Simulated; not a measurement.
# ScSiAu, a database entry at a rescaled volume

```yaml
crystal:
  lattice:
    - [4.18316, 0.00000, 0.00000]
    - [-2.09158, 3.62272, 0.00000]
    - [0.00000, 0.00000, 6.75641]
  atoms:
    - { symbol: Sc, position: [0.00000, 0.00000, 0.50000] }
    - { symbol: Au, position: [0.66670, 0.33330, 0.21580] }
    - { symbol: Au, position: [0.66660, 0.33330, 0.78420] }
    - { symbol: Sc, position: [0.00000, 0.00000, 0.00000] }
    - { symbol: Si, position: [0.33330, 0.66670, 0.29700] }
    - { symbol: Si, position: [0.33340, 0.66670, 0.70300] }
```

Method: PBE, no spin polarisation; PAW, plane waves to 420 eV, 9×9×5 Γ-centred mesh, fermi-dirac occupations (width 0.1 eV), atoms fixed.

How is the charge shared?

Bader charges in e: Sc +1.47 to +1.58, Si -0.06, Au -1.46. In the mean Sc gives up most and Au takes most.

Is it stable against the elements?

-0.74 eV an atom against the elements' usual phases (free molecules for gases, crystals otherwise, with no correction for O₂ or N₂), so it is bound against them; other compounds may still compete. Relaxing would lower it.

What happens at the Fermi level?

It is a metal, with about 0.36 states/eV a cell as the mean within 0.25 eV of the Fermi level, mostly Sc d (65 %) and Si p (18 %).

Which atom feels the largest force, and which way?

The largest is on Si5 (and as large on other atoms): 0.09 eV/Å, components (0.00, 0.00, -0.09). It makes 77° with the line to a nearest neighbour, Au2 at 2.48 Å.

Origin: a database entry at a rescaled volume.

Timing: the run behind this (6 atoms in its input) took 62 s on one thread (processor not recorded). The program was a development build.
